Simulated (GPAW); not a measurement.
The system is NaMgF3.

```
Mg Na F
1.0
     3.95084    0.00000    0.00000
     0.00000    3.95084    0.00000
     0.00000    0.00000    3.95084
Mg Na F
1 1 3
Direct
  0.50000 0.50000 0.50000
  0.00000 0.00000 0.00000
  0.00000 0.50000 0.50000
  0.50000 0.00000 0.50000
  0.50000 0.50000 0.00000
```

The cell comes from a database or a generator and needn't be the stable form of this composition.

Base run:

- Program: GPAW 26.7.0
- Functional: PBE
- Potentials or basis: GPAW PAW data sets (gpaw-data 1.2.1)
- Cutoff: 800 eV
- Basis: pw
- k mesh: 7 × 7 × 7
- Occupations: fermi-dirac, width 0.05 eV
- Spin: no spin polarisation

Its results: band gap on the k mesh 5.97 eV, indirect (least direct gap 6.37 eV); pressure -1.1 GPa.

Task: The run is repeated on the same cell with these changes: functional from PBE to r2SCAN. What comes out?

Result: Band gap on the k mesh 6.87 eV, indirect (least direct gap 7.27 eV); pressure -4.9 GPa.

r2SCAN gives the wider gap, since meta-GGAs in the generalised Kohn-Sham scheme recover part of the derivative discontinuity.

Caveats: an odd mesh through Γ misses points on the zone boundary, where band edges often lie (some runs); the PAW data sets were made with another functional, which shifts forces and pressure a little (some runs).

Wall time of the runs with 5 atoms in the input: PBE single point, 54 s on one thread of AMD EPYC 7R43 (Zen 3); r2SCAN band structure, 6.6 min on one thread of Arm Neoverse V2. The times give a sense of scale, and aren't a controlled comparison. The hosts were shared with other jobs, which can slow a run.
